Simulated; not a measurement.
## MgCN2: where the heat goes in a short trajectory

These are results of DFT PBE, scalar-relativistic, plane waves, PAW, not measurements. Cutoff 420 eV, Γ-centred 3×3×3 k-points, Fermi–Dirac smearing of 0.069 eV. The mesh is coarse. No spin polarisation.

16 atoms start on the lattice sites below (V = 177.1 Å³, 1.02 times the source cell's; static pressure 0.34 GPa, largest force component 0.17 eV/Å) with velocities drawn for 800 K; constant energy, fixed cell, 58 steps of 2 fs.

```
Mg C N
1.0
     0.00000    3.78936    4.74691
    -3.28168   -1.89468    4.74691
     3.28168   -1.89468    4.74691
Mg C N
4 4 8
Cartesian
  0.0000 0.0000 0.0000
  0.0000 -1.8947 4.7469
  -1.6408 0.9473 4.7469
  1.6408 0.9473 4.7469
  0.0000 0.0000 7.1204
  0.0000 1.8947 2.3735
  1.6408 -0.9473 2.3735
  -1.6408 -0.9473 2.3735
  0.0000 0.0000 5.8872
  0.0000 -1.8947 10.6341
  -1.6408 0.9473 10.6341
  1.6408 0.9473 10.6341
  0.0000 0.0000 8.3536
  0.0000 1.8947 3.6067
  1.6408 -0.9473 3.6067
  -1.6408 -0.9473 3.6067
```

| t (fs) | T (K) | kinetic energy (meV/atom) | potential energy over the first frame (meV/atom) | P with the kinetic part (GPa) |
| --- | --- | --- | --- | --- |
| 0.0 | 800 | 96.9 | 0.0 | 1.34 |
| 8.0 | 520 | 63.1 | 34.8 | -0.36 |
| 16.0 | 358 | 43.4 | 54.1 | 4.34 |
| 24.0 | 347 | 42.1 | 55.0 | 3.29 |
| 32.0 | 187 | 22.7 | 75.4 | -0.28 |
| 40.0 | 380 | 46.0 | 51.2 | 3.32 |
| 48.0 | 519 | 62.9 | 34.3 | 2.96 |
| 56.0 | 363 | 44.0 | 54.0 | -1.49 |
| 64.0 | 410 | 49.7 | 47.5 | 3.29 |
| 72.0 | 395 | 47.8 | 49.8 | 5.33 |
| 80.0 | 368 | 44.6 | 53.4 | -0.98 |
| 88.0 | 501 | 60.7 | 36.5 | 2.46 |
| 96.0 | 474 | 57.4 | 40.6 | 5.49 |
| 104.0 | 477 | 57.8 | 40.0 | -1.22 |
| 112.0 | 486 | 58.9 | 38.5 | 2.04 |

T counts 3N − 3 degrees of freedom. Means over every step of the second half, not only the rows shown: T = 426 K, kinetic energy 51.6 meV/atom, potential energy 46.3 meV/atom, P = 2.29 GPa.

Does the potential energy follow equipartition for harmonic vibrations?

In a harmonic crystal each vibration holds as much potential as kinetic energy on average, here 51.6 meV/atom. The run has 46.3, a ratio of 0.90. That is near one, as for a crystal vibrating about its sites. At constant energy a start from the lattice sites hands about half of the kinetic energy to the potential, so T should settle near 400 K. So short a run gives a rough mean.

Split the rise of pressure into the kinetic part and the rest. Can a thermal Grüneisen parameter be estimated?

The program counts the kinetic part as N k_B T/V = 0.53 GPa. The pressure lies 1.95 GPa over the static one in all, so the forces add 1.42 GPa. For a harmonic mode with ω ∝ V^(−γ) and an amplitude that scales with the cell, the forces add (2γ − 2/3)U/V, which needs no equipartition; when U equals the kinetic energy K, this and the kinetic part 2K/(3V) sum to the Mie–Grüneisen γE_th/V. With U = N × 46.3 meV, γ = 1/3 + V ΔP_forces/(2U) = 1.40, for harmonic vibrations a mean over the modes weighted by their potential energy, for uniform scaling of the cell (in a layered or otherwise anisotropic crystal this differs from γ under hydrostatic pressure). Most solids fall between 1 and 3, and tetrahedral, framework and layered ones often lower; anharmonic motion and pressure swings in a cell of 16 atoms make this value uncertain by tenths or more. The mean pressure differs by 0.5 GPa between the two halves of this window, worth 0.4 in γ, so slow motion isn't averaged out and the value is a rough guess.

Wall times with 16 atoms in the input: PBE single point, 1.9 s; PBE dynamics run, 86 s. They ran on 4 threads (processor not recorded). Launch command: `dft run input.yaml --threads 4 --pin off --max-ram 5120MiB --backend cpu --events-out ev --progress --plain --runs-dir out`. Each time covers all that its run computed. The program was a development build.
